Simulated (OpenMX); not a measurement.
Runs of OpenMX 3.8.5 on TlBr. Symmetry: Pm-3m, No. 221, cubic system. The conventional cell has a = 3.980 Å, b = 3.980 Å, c = 3.980 Å, α = 90.00°, β = 90.00°, γ = 90.00°. Tl (site symmetry m-3m) is surrounded by 8 Br at 3.45 Å. Around Br (site symmetry m-3m) lie 8 Tl at 3.45 Å. 

| task | potentials or basis | cell | k mesh | gap on the mesh (eV) | pressure (GPa) |
| --- | --- | --- | --- | --- | --- |
| single point | OpenMX 2013 LDA set, Tl8.0-s3p2d2f1, Br7.0-s3p2d2, grid cutoff 700 Ry | atom 1 moved by [0.05, 0.0, 0.0] A | 5 × 5 × 5 | 2.42 | - |
| single point | OpenMX 2013 LDA set, Tl8.0-s3p2d2f1, Br7.0-s3p2d2, grid cutoff 700 Ry | atom 1 moved by [-0.05, 0.0, 0.0] A | 5 × 5 × 5 | 2.42 | - |
| single point | OpenMX 2013 LDA set, Tl8.0-s3p2d2f1, Br7.0-s3p2d2, grid cutoff 700 Ry | atom 2 moved by [0.05, 0.0, 0.0] A | 5 × 5 × 5 | 2.42 | - |
| single point | OpenMX 2013 LDA set, Tl8.0-s3p2d2f1, Br7.0-s3p2d2, fixed grid of 54 × 54 × 54 points | strain yz of 0.01 (engineering), atoms clamped | 7 × 7 × 7 | 2.11 | -2.3 |
| single point | OpenMX 2013 LDA set, Tl8.0-s3p2d2f1, Br7.0-s3p2d2, fixed grid of 54 × 54 × 54 points | strain xx of 0.01 (engineering), atoms clamped | 7 × 7 × 7 | 2.09 | -2.4 |
| single point | OpenMX 2013 LDA set, Tl8.0-s3p2d2f1, Br7.0-s3p2d2, fixed grid of 54 × 54 × 54 points | strain yz of -0.01 (engineering), atoms clamped | 7 × 7 × 7 | 2.11 | -2.3 |
| single point | OpenMX 2013 LDA set, Tl8.0-s3p2d2f1, Br7.0-s3p2d2, grid cutoff 700 Ry | as given | 5 × 5 × 5 | 2.42 | -2.3 |
| single point | OpenMX 2013 LDA set, Tl8.0-s3p2d2f1, Br7.0-s3p2d2, grid cutoff 700 Ry | atom 2 moved by [-0.05, 0.0, 0.0] A | 5 × 5 × 5 | 2.42 | - |
| single point | OpenMX 2013 LDA set, Tl8.0-s3p2d2f1, Br7.0-s3p2d2, fixed grid of 54 × 54 × 54 points | strain xx of -0.01 (engineering), atoms clamped | 7 × 7 × 7 | 2.06 | (a) |
| single point | OpenMX 2013 LDA set, Tl8.0-s3p2d2f1, Br7.0-s3p2d2, grid cutoff 500 Ry | as given | 7 × 7 × 7 | 2.11 | -2.3 |

Alike in all rows: level LDA; no spin polarisation; smearing fermi-dirac 0.05 eV.

Task: Fill in the values left out.

Result: (a) -2.1.

Caveats: spin-orbit coupling is left out, which as a rule narrows the gap of such compounds by several tenths of an eV; an odd mesh through Γ misses points on the zone boundary, where band edges often lie; the basis of atomic orbitals isn't converged, which shifts pressures, moduli and gaps.

A k mesh can miss the band edges, and the runs leave out spin-orbit coupling on Br, Tl.

Time and hardware: 10 timed runs behind this (LDA single point; inputs of 2 atoms) took 89 s to 2 min of wall time each (median 1.7 min), on one thread of Arm Neoverse V2. Launch command: `openmx TlBr.dat -nt 1 > TlBr.std`. The hosts were shared with other jobs.
